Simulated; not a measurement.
**HgTe (P3_121) under several functionals**

Plane-wave DFT with scalar-relativistic PAW potentials. The same structure was relaxed (cell and atoms, symmetry kept) in separate runs at each level. This form isn't the usual stable structure of the compound. No spin polarisation.

Task: How do the levels LDA, PBE, PBE+D3(BJ), PBEsol, PBEsol+D3(BJ), r2SCAN compare?

Result:
```csv
level,cutoff (eV),k mesh,V (Å³/atom),a (Å),c (Å),gap (eV),B0 (GPa)
PBEsol+D3(BJ),420,12×12×4,27.870,4.388,10.029,0.20,–
LDA,420,12×12×4,28.605,4.438,10.064,0.35,–
PBEsol,420,12×12×4,29.856,4.513,10.156,0.35,–
PBE+D3(BJ),420,12×12×4,30.280,4.523,10.253,0.43,–
r2SCAN,500,6×6×4,32.764,4.675,10.386,0.96,13
PBE,420,12×12×4,33.574,4.726,10.416,0.60,–
```

The usual order of volumes, LDA < PBEsol < PBE, holds here (28.605, 29.856, 33.574 Å³/atom). As a rule LDA overbinds; PBEsol, built on the gradient expansion of slowly varying densities, lies between LDA and PBE; PBE's stronger gradient term for exchange weakens bonds. Adding D3 to PBE changes the volume by -9.8 %; the term is attractive, so it pulls cells in. r2SCAN lies 2.4 % under PBE in volume. Each gap belongs to its own cell, so it mixes the functional's effect with that of the volume; gaps are the least found on the k mesh or on a band path.

Spin-orbit coupling is left out, which matters for the bands of heavy elements.

Run times: 10 of the runs behind this (inputs of 6 atoms) took 34 s to 3.8 min of wall time each (median 2 min), on 1 to 4 threads of various AMD EPYC, Arm Neoverse and Intel Xeon processors. For example: LDA cell relaxation, 34 s on 4 threads; PBEsol+D3(BJ) cell relaxation, 3.8 min on one thread. Each time covers all that its run computed. The hosts were shared, and the program was a development build.
